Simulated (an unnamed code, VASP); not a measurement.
Two plane-wave programs on CdO2

Contents of INCAR:

```
SYSTEM = CdO2
PREC = Accurate
ENCUT = 520
EDIFF = 1E-7
ISMEAR = -1
SIGMA = 0.05
LREAL = .False.
LASPH = .True.
NELM = 60
ALGO = Normal
ISIF = 2
LWAVE = .False.
LCHARG = .False.
GGA = PE
NBANDS = 33
```

The input KPOINTS:

```
Automatic mesh
0
Gamma
  7 7 10
  0 0 0
```

POSCAR

```
CdO2
1.0
    2.7146700000     -5.9523170000      0.0000000000
    2.7146700000      5.9523170000      0.0000000000
   -2.4431500000      0.0000000000      2.7149080000
Cd O
2 4
Direct
    0.1166130000      0.8231990000      0.9389900000
    0.8231990000      0.1166130000      0.9389900000
    0.2225760000      0.6996900000      0.4234910000
    0.6996900000      0.2225760000      0.4234910000
    0.6683260000      0.6683260000      0.8247430000
    0.0465980000      0.0465980000      0.6302940000
```

The input input.yaml:

```yaml
crystal:
  lattice:
    - [2.71467, -5.952317, 0.0]
    - [2.71467, 5.952317, 0.0]
    - [-2.44315, 0.0, 2.714908]
  atoms:
    - { symbol: Cd, position: [0.116613, 0.823199, 0.93899] }
    - { symbol: Cd, position: [0.823199, 0.116613, 0.93899] }
    - { symbol: O, position: [0.222576, 0.69969, 0.423491] }
    - { symbol: O, position: [0.69969, 0.222576, 0.423491] }
    - { symbol: O, position: [0.668326, 0.668326, 0.824743] }
    - { symbol: O, position: [0.046598, 0.046598, 0.630294] }
hamiltonian:
  xc: pbe
  pseudopotentials: { kind: paw }
kpoints:
  mp_grid: { grid: [7, 7, 10] }
scf:
  occupations: { method: fermi_dirac, width: 0.05 }
output:
  forces: true
  stress: true
  eigenvalues: true
```

The cell comes from a database or a generator and needn't be the stable form of this composition.

Alike in both runs: task single point; functional PBE; k mesh 7 × 7 × 10; occupations fermi-dirac, width 0.05 eV; no spin polarisation.

|  | VASP | unnamed code |
| --- | --- | --- |
| version | VASP 6.6.1 | unnamed code |
| potentials or method | VASP PAW PBE potentials, release 64 (Cd, O) | unnamed-code PAW |
| plane-wave cutoff (eV) | 520 | 420 |
| valence electrons in the cell | 48 | 64 |

VASP gave:

* gap on the k mesh at the Fermi level (eV): none
* pressure (GPa): -2.6
* largest component of the traceless stress (GPa): 4.78
* rms of the force components (eV/Å): 0.560

Question: Which values does the unnamed code return?

Answer: gap on the k mesh at the Fermi level (eV): none; pressure (GPa): -3.6; largest component of the traceless stress (GPa): 4.53; rms of the force components (eV/Å): 0.560.

Atom by atom the forces differ by 0.032 eV/Å (rms over components). A gap of «none» marks a metal or a gap that the smearing closes. The functional is the same, so the differences come from potentials, cutoffs and numerics. The two sets of potentials don't hold the same shells in valence.

Caveats: forces of over 1 eV/Å show positions far from the minimum, so gaps and moduli don't describe the material at rest; the pressure holds a Pulay correction of +0.6 GPa for the finite cutoff (unnamed code).

Cost of the runs:

|  | VASP | unnamed code |
| --- | --- | --- |
| wall time | not given | 13 s |
| run on | 1 core | 2 threads |
| processor | Intel Xeon Platinum 8259CL (Skylake/Cascade Lake) | AMD EPYC 9R14 (Zen 4) |
| launch command | `mpirun -np 1 vasp_std > vasp.out` | `dft run input.yaml --threads 2 --pin off --max-ram 5120MiB --backend cpu --events-out ev --progress --plain --runs-dir out` |

Each time is that of a single run on a shared host, so it is rough. A time includes anything else that the run computed. The unnamed code was a development build.
